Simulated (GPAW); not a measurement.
The system is Te.

```
Te
1.0
     4.45400    0.00000    0.00000
    -2.22700    3.85728    0.00000
     0.00000    0.00000    5.92400
Te
3
Cartesian
  1.6279 2.8197 0.0000
  -0.5991 1.0376 3.9493
  1.1981 0.0000 1.9747
```

| Item | Value |
| --- | --- |
| Program | GPAW 26.7.0 |
| Task | relaxation of cell and atoms |
| Functional | PBE |
| Dispersion | D4 |
| Potentials or basis | GPAW PAW data sets (gpaw-data 1.2.1) |
| Cutoff | 600 eV |
| Basis | pw |
| k mesh | 7 × 7 × 5 |
| Occupations | fermi-dirac, width 0.05 eV |
| Spin | no spin polarisation |

At the start: pressure -1.2 GPa; volume 33.93 Å³/atom.

Problem. How do energy, volume and symmetry change on relaxing?

Solution. Over 23 steps the energy falls by 13.9 meV/atom and the volume is 31.82 Å³/atom (-6.2 %); space group P3_121 (No. 152, to 0.05 Å).

Step by step:
```
step  energy change (eV)  largest force (eV/Å)  pressure (GPa)  volume (Å³)
   1              0.0000                0.1156           -1.19       101.78
   2             -0.0023                0.1215           -1.10       101.52
   3             -0.0064                0.1317           -0.94       101.03
   4             -0.0115                0.1431           -0.72       100.35
   5             -0.0172                0.1512           -0.46        99.53
   6             -0.0226                0.1509           -0.21        98.66
   7             -0.0277                0.1384            0.00        97.82
   8             -0.0322                0.1124            0.13        97.06
   9             -0.0363                0.0709            0.17        96.38
  10             -0.0393                0.0175            0.11        95.82
  11             -0.0401                0.0380           -0.02        95.36
  12             -0.0402                0.0373           -0.02        95.36
  13             -0.0402                0.0360           -0.01        95.36
  14             -0.0404                0.0341           -0.01        95.35
  15             -0.0405                0.0316            0.00        95.35
  16             -0.0406                0.0286            0.01        95.34
  17             -0.0408                0.0252            0.02        95.34
  18             -0.0410                0.0215            0.02        95.34
  19             -0.0411                0.0172            0.03        95.34
  20             -0.0413                0.0124            0.03        95.35
  21             -0.0415                0.0072            0.03        95.38
  22             -0.0416                0.0020            0.01        95.41
  23             -0.0417                0.0030           -0.01        95.45
```

Final structure:
```xyz
3
Lattice="4.3037 0.0000 0.0000 -2.1519 3.7272 0.0000 0.0000 0.0000 5.9505" Properties=species:S:1:pos:R:3 pbc="T T T"
Te    1.5388    2.6653    0.0000
Te   -0.6130    1.0618    3.9670
Te    1.2261    0.0000    1.9835
```

Caveat: the real-space grid changes only in steps as the cell moves.

Time and hardware: the PBE+D4 cell relaxation behind this (3 atoms in its input) needed 22 min of wall time on one thread of Arm Neoverse V1. The host was shared with other jobs.
